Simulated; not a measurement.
Crystal: FeAgO2.

```
Ag Fe O
1.0
     1.51955    0.87731    6.19667
    -1.51955    0.87731    6.19667
     0.00000   -1.75463    6.19667
Ag Fe O
1 1 2
Direct
  0.00000 0.00000 0.00000
  0.50000 0.50000 0.50000
  0.88880 0.88880 0.88880
  0.11120 0.11120 0.11120
```

| Item | Value |
| --- | --- |
| Program | unnamed code |
| Task | relaxation of cell and atoms |
| Functional | revPBE |
| Dispersion | D3(BJ) |
| Potentials or basis | built-in PAW |
| Cutoff | 420 eV (not typed: the program's choice for these potentials) |
| k mesh | 10 × 10 × 10 |
| Occupations | fermi-dirac, width 0.05 eV |
| Spin | collinear spin, ferromagnetic start |
| Starting moments | [0.0, 3.0, 0.0, 0.0] μB |

At the start: volume 12.39 Å³/atom.

Task: Where does the relaxation end?

Result: It ends after 6 steps and the volume is 12.46 Å³/atom (+0.6 %); space group R-3m (No. 166, to 0.05 Å); moment 4.83 μB per cell.

Step by step:
| step | energy change (eV) | largest force (eV/Å) | volume (Å³) |
| --- | --- | --- | --- |
| 1 | 0.0000 | 0.0908 | 49.57 |
| 2 | -0.0092 | 0.0221 | 49.63 |
| 3 | -0.0094 | 0.0013 | 49.84 |
| 4 | -0.0104 | 0.0016 | 49.84 |
| 5 | -0.0104 | 0.0012 | 49.85 |
| 6 | -0.0105 | 0.0012 | 49.85 |

Final structure:
```
CELL_PARAMETERS angstrom
1.51291 0.87348 6.28671
-1.51291 0.87348 6.28671
0.00000 -1.74696 6.28671
ATOMIC_POSITIONS crystal
Ag 0.00000 0.00000 0.00000
Fe 0.50000 0.50000 0.50000
O 0.88937 0.88937 0.88937
O 0.11063 0.11063 0.11063
```

Caveat: the plane-wave basis is chosen anew once the cell has moved, so the energies of steps on either side of that aren't comparable; the pressure holds a Pulay correction of +0.5 GPa for the finite cutoff; a cell with one magnetic atom can't hold antiferromagnetic order, which such compounds often take; pairwise dispersion overbinds metals, which lowers pressure and volume; the PAW data sets come from PBE, with cores solved anew for the run's functional, which leaves a small shift of forces and pressure.

The revPBE+D3(BJ) cell relaxation behind this (4 atoms in its input) took 21 s on 2 threads of AMD EPYC 9R45 (Zen 5), with a peak memory of 0.62 GiB. Command: `dft run input.yaml --threads 2 --pin off --max-ram 5632MiB --backend cpu --events-out ev --progress --plain --runs-dir out`. The host was shared with other jobs. The program was a development build.
